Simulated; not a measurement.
Runs of the program on HfPbO3. It takes space group Pm-3m (No. 221, cubic). The conventional cell has a = 4.155 Å, b = 4.155 Å, c = 4.155 Å, α = 90.00°, β = 90.00°, γ = 90.00°. Pb (site symmetry m-3m) has 12 O at 2.94 Å as nearest neighbours. Hf (site symmetry m-3m) is surrounded by 6 O at 2.08 Å. O (site symmetry 4/mmm) is surrounded by 2 Hf at 2.08 Å. The cell comes from a database or a generator and needn't be the stable form of this composition.

```csv
task,level,U,cell,target pressure (GPa),hubbard projectors,double counting,gap on the mesh (eV),pressure (GPa)
relaxation of cell and atoms,PBEsol,-,relaxed to 5 GPa,5,-,-,2.79,5.0
projected density of states,PBEsol+U,Hf d U = 6 eV,as given,-,ortho-atomic (the default),fll (the default),2.53,-0.6
projected density of states,PBEsol+U,Hf d U = 4 eV,as given,-,ortho-atomic (the default),fll (the default),2.56,(a)
relaxation of cell and atoms,PBEsol,-,relaxed to 20 GPa,20,-,-,2.84,20.0
projected density of states,PBEsol+U,Hf d U = 1 eV,as given,-,ortho-atomic (the default),fll (the default),2.60,-3.9
relaxation of cell and atoms,PBEsol,-,relaxed to 2 GPa,2,-,-,(b),2.0
relaxation of cell and atoms,PBEsol,-,relaxed to 30 GPa,30,-,-,2.87,30.0
projected density of states,PBEsol+U,Hf d U = 2 eV,as given,-,ortho-atomic (the default),fll (the default),2.59,-3.3
projected density of states,PBEsol+U,Hf d U = 3 eV,as given,-,ortho-atomic (the default),fll (the default),2.57,-2.7
relaxation of cell and atoms,PBEsol,-,relaxed,0,-,-,2.71,0.0
relaxation of cell and atoms,PBEsol,-,relaxed to 10 GPa,10,-,-,2.81,10.0
projected density of states,PBEsol+U,Hf d U = 5 eV,as given,-,ortho-atomic (the default),fll (the default),2.54,(c)
```

Alike in all rows: potentials or basis built-in PAW; no spin polarisation; k mesh 7 × 7 × 7; cutoff (eV) 420; smearing fermi-dirac 0.05 eV.

**Question.** Fill in the values left out.

**Answer.** (a) -2.0; (b) 2.75; (c) -1.3.

Caveats: odd divisions of the mesh miss points on the zone boundary, where band edges often lie, so the gap on the mesh can be too wide; spin-orbit coupling is left out, which as a rule narrows the gap of such compounds by several tenths of an eV; the PAW data sets come from PBE, with cores solved anew for the run's functional, which leaves a small shift of forces and pressure; the plane-wave basis is chosen anew once the cell has moved, so the energies of steps on either side of that aren't comparable (some runs).

A k mesh can miss the band edges, and the runs leave out spin-orbit coupling on Hf, Pb.

Timing: 12 timed runs behind this (inputs of 5 atoms) needed 7.3 to 15 s of wall time each (median 10 s), on 2 threads of Arm Neoverse V2. Launch command: `dft run input.yaml --threads 2 --pin off --max-ram 5632MiB --backend cpu --events-out ev --progress --plain --runs-dir out`. The hosts were shared, and the program was a development build.
